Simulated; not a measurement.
Input for the program (plane-wave DFT, PAW):

```yaml
crystal:
  lattice:
    - [5.0267385392, 0.0, 0.0]
    - [-2.5133692696, 4.4641492588, 0.0]
    - [0.0, 0.0, 25.2929273626]
  atoms:
    - { symbol: Si, position: [0.3169824282, 0.6339648563, 0.336062326] }
    - { symbol: O, position: [0.452439279, 0.404878558, 0.3414806985] }
    - { symbol: O, position: [0.5736164919, 0.9632104634, 0.3565934701] }
    - { symbol: O, position: [0.0107711844, 0.5215423687, 0.3717062416] }
    - { symbol: Si, position: [0.6462280352, 0.2924560704, 0.3771246141] }
    - { symbol: O, position: [0.5471045366, 0.2803116037, 0.4386345255] }
    - { symbol: Si, position: [0.6304941966, 0.273493211, 0.5007956328] }
    - { symbol: O, position: [0.7521905665, 0.0335973305, 0.5081864831] }
    - { symbol: O, position: [0.89862651, 0.6033780374, 0.5197612372] }
    - { symbol: O, position: [0.3227087489, 0.1744808926, 0.535677363] }
    - { symbol: Si, position: [0.9598012303, 0.9285448178, 0.5433060632] }
    - { symbol: "N", position: [0.0374496577, 0.1040391116, 0.6176351424] }
    - { symbol: "N", position: [0.0374496577, 0.1040391116, 0.661125561] }
basis:
  ecutwfc: 420
kpoints:
  mp_grid: { grid: [6, 6, 1] }
hamiltonian:
  xc: pbe
scf:
  occupations: { method: gaussian, width: 0.05 }
output:
  forces: true
  eigenvalues: true
  write_density: true
  write_potential: true
  elf: true
  volumetric_format: npy
relax:
  adjacent_minimum: "off"
  f_tol: 0.03
  max_steps: 70
  constraints: [{ sites: [0, 1, 2, 3, 4] }]
efield:
  axis: 3
  dipole_correction: true
  ramp_width: 0.04
```

Command:
```bash
dft run input.yaml --threads 2 --pin off --max-ram 5120MiB --backend cpu --events-out ev --progress --plain --runs-dir out
```

All numbers below come from DFT PBE, scalar-relativistic, plane waves, PAW.

Abridged output (final results; tables in files aren't shown):

```
WARN: The output density's exchange-correlation potential varies sharply where the density is thin. Do not read a vacuum level from v_tot or v_xc, or from such a field of the output density. On a cell that repeats whose density bears no net charge and no dipole along the vacuum's axis use v_es (v_loc + v_h of the components); under efield.dipole_correction with no amplitude use v_es + v_field, which holds any external_charges[].barrier, or the levels of the report's work_function block, which leave it out; under a non-zero efield.amplitude the vacuum is tilted and has no level; on a cell that repeats and bears such a dipole with no correction it is tilted too, and efield.dipole_correction wi ...
SCF converged after 6 iterations
Free energy (F): -7290.731233 eV
Harris-Foulkes:  -7290.731233 eV  (|F-HF|=1.14e-7)
Internal energy: -7290.714944 eV  (E = F + TS)
E sigma→0 (E₀):  -7290.723088 eV
Entropy (-TS):   -0.016290 eV (-1.253 meV/atom)
Fermi energy:    -1.326867 eV
Dipole field:    D = 0.016098 V/Å  (p = 0.050493 e·Å, saw-weighted, corrected)
Work function:   Φ+ = 4.5015 eV   Φ− = 4.9086 eV
Levels:          The Fermi level and band energies are counted from a zero that moves with the ramp; work functions are not
--- Per-component energies (eV) ---
  E_band       = -820.658923
  E_kinetic    = 1677.570787
  E_local      = -38290.970136  (includes V_loc(G=0)·N_el)
  E_nonlocal   = 527.105622
  E_hartree    = 18283.551915
  E_xc         = -855.600059
  E_vxc        = -996.096884  (∫ρ·V_xc dr)
  E_paw        = -3419.018518  (= ΣΔE_a)
  E_vpaw       = -306.280075  (= ΣTr[D̂ρ^β])
  E_aug_tail   = 0.018248  (compensation charges beyond the density's cutoff)
  E_efield     = 0.000406  (sawtooth field / dipole correction)
  E_vefield    = 0.864414  (∫n·V_field dr)
  E_ewald      = 14786.626791
  E_smearing   = -0.016290  (= −TS)
--- Forces (eV/Å), atoms counted from 1 ---
  atom   1  Si    -0.21814214     0.05731665    -1.63644590
  atom   2  O      0.47259359    -0.38847358     0.50874496
  atom   3  O      0.31253052     0.64514604     0.70771281
  atom   4  O     -0.59018244    -0.27379177     0.88495774
  atom   5  Si     0.02543801    -0.04199373    -0.46749060
  atom   6  O     -0.00068059     0.00023293    -0.00159369
  atom   7  Si    -0.00315326    -0.00249713     0.00226522
  atom   8  O      0.00141701    -0.00176205     0.00840995
  atom   9  O      0.00148419    -0.00430625    -0.00506580
  atom  10  O      0.00696086     0.00545872    -0.00617696
  atom  11  Si     0.00227739     0.00462900     0.00269825
  atom  12  N     -0.02274661     0.01992657    -0.02612373
  atom  13  N      0.01208164    -0.01989586     0.02806908
--- Band table (eV; the first three rows and the last of 20) ---
  k-point 0: bands = ["-25.0615", "-24.6770", "-23.8533", "-23.2882", "-23.2647", "-22.9368", "-22.1124", "-22.0194", "-15.3219", "-13.7493", "-13.2211", "-11.5432", "-11.3986", "-11.2139", "-10.2723", "-10.0706", "-9.3364", "-8.8528", "-8.4494", "-8.3041", "-8.0927", "-7.9369", "-7.6524", "-7.6038", "-7.3977", "-7.1218", "-6.8785", "-6.7741", "-6.5121", "-6.3598", "-5.9560", "-5.5306", "-5.1520", "-1.6579", "-1.4323", "-0.7137", "0.5080", "2.2094", "2.6335", "2.9903", "3.0897", "3.4640", "3.7799", "3.8613", "4.0860", "4.1673", "4.4123"]
  k-point 1: bands = ["-25.0065", "-24.6603", "-23.7987", "-23.3962", "-23.2902", "-22.9101", "-22.1757", "-22.0652", "-15.1740", "-13.6073", "-13.1494", "-11.5992", "-11.4456", "-11.1470", "-10.2530", "-10.1317", "-9.3365", "-8.8675", "-8.4550", "-8.2835", "-8.1726", "-7.9387", "-7.6365", "-7.5928", "-7.4684", "-7.1094", "-6.9771", "-6.8118", "-6.5921", "-6.3797", "-5.9893", "-5.6900", "-5.2102", "-1.5471", "-1.3689", "-0.6965", "0.8038", "2.3288", "2.7765", "3.0870", "3.1918", "3.5855", "3.7266", "3.8869", "4.1479", "4.1965", "4.5087"]
  k-point 2: bands = ["-24.8965", "-24.5833", "-23.7841", "-23.5421", "-23.2993", "-22.8901", "-22.3938", "-22.0872", "-14.8543", "-13.4121", "-12.8146", "-11.8917", "-11.3276", "-11.1804", "-10.4016", "-10.0441", "-9.3289", "-8.8927", "-8.5147", "-8.3842", "-8.1721", "-7.9878", "-7.6735", "-7.6024", "-7.4194", "-7.2031", "-7.1095", "-6.8744", "-6.6832", "-6.4124", "-6.1273", "-5.9750", "-5.3335", "-1.3499", "-1.2390", "-0.6613", "1.5197", "2.6334", "2.9404", "3.2695", "3.5366", "3.6775", "3.8715", "4.0877", "4.2624", "4.3756", "4.5357"]
  k-point 19: bands = ["-24.8568", "-24.4533", "-23.9651", "-23.4885", "-23.2971", "-22.9144", "-22.4619", "-22.1129", "-14.6041", "-13.4591", "-12.5950", "-12.1912", "-11.4306", "-11.0575", "-10.5052", "-9.9196", "-9.3747", "-9.0454", "-8.5893", "-8.3500", "-8.1531", "-7.9181", "-7.8098", "-7.5598", "-7.4106", "-7.3188", "-6.8338", "-6.7180", "-6.6578", "-6.5504", "-6.2318", "-5.8389", "-5.4534", "-1.3544", "-1.2043", "-0.8102", "2.2202", "2.8822", "3.0703", "3.5350", "3.6002", "3.7743", "4.0225", "4.1836", "4.4273", "4.5353", "4.7043"]
--- Relaxed structure (16 steps of the walk, 15 accepted, 0 SCFs on fresh bases) ---
  F+E_penalty+E_count = -7290.73123338 eV   max|allowed force component| = 2.807e-2 eV/Å
  atoms:
    - { symbol: Si, position: [0.3169824282, 0.6339648563, 0.336062326] }
    - { symbol: O, position: [0.452439279, 0.404878558, 0.3414806985] }
    - { symbol: O, position: [0.5736164919, 0.9632104634, 0.3565934701] }
    - { symbol: O, position: [0.01077118, 0.5215423687, 0.37170624] }
    - { symbol: Si, position: [0.6462280352, 0.2924560704, 0.3771246141] }
    - { symbol: O, position: [0.54749169, 0.27994439, 0.43965762] }
    - { symbol: Si, position: [0.62903126, 0.27948253, 0.50107274] }
    - { symbol: O, position: [0.74583291, 0.03887362, 0.51251018] }
    - { symbol: O, position: [0.89485725, 0.60851515, 0.52109224] }
    - { symbol: O, position: [0.32186096, 0.18273943, 0.53646615] }
    - { symbol: Si, position: [0.96486319, 0.93617575, 0.54148056] }
    - { symbol: N, position: [-0.11290892, -0.06928454, 0.61254461] }
    - { symbol: N, position: [-0.18472275, -0.25764239, 0.64413044] }
```

The relaxation met its thresholds.

Time: 11 min on 2 threads of Arm Neoverse V2, on a shared host, peak memory 0.93 GiB.